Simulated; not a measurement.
Runs of the program on Mg. The structure is hexagonal, space group P6_3/mmc (No. 194). The conventional cell has a = 3.209 Å, b = 3.209 Å, c = 5.210 Å, α = 90.00°, β = 90.00°, γ = 120.00°. Around Mg (site symmetry -6m2) lie 12 Mg at 3.20 to 3.21 Å.

```csv
task,level,cell,cutoff (eV),smearing,gap on the mesh (eV),pressure (GPa),relaxed volume (Å³/atom)
single point,PBE,as given,104,gaussian 0.012 eV,none,-0.5,-
relaxation of cell and atoms,revPBE,relaxed,-,fermi-dirac 0.05 eV,-,0.0,23.62
single point,PBE,as given,104,gaussian 0.02 eV,none,-0.5,-
relaxation of cell and atoms,PBE+D4,relaxed,-,fermi-dirac 0.05 eV,-,0.0,23.24
single point,PBE,as given,104,gaussian 0.023 eV,none,-0.5,-
band structure,r2SCAN,as given,104,fermi-dirac 0.05 eV,-,(a),-
```

Alike in all rows: potentials or basis all-electron LAPW, scalar-relativistic; no spin polarisation; k mesh 10 × 10 × 5; basis error allowed 0.001 eV/atom.

Problem. Estimate the missing entries.

Solution. (a) -1.1.

A gap of «none» marks a metal or a gap under the smearing width.

Wall-clock times with 2 atoms in the input: PBE single point (3 runs), 2.2 s each; r2SCAN band structure, 4.2 s; revPBE cell relaxation, 8.5 s; PBE+D4 cell relaxation, 24 s. They ran on one thread of Arm Neoverse V1. This isn't a like-for-like benchmark. The hosts were shared, so the times are rough. The program was a development build.
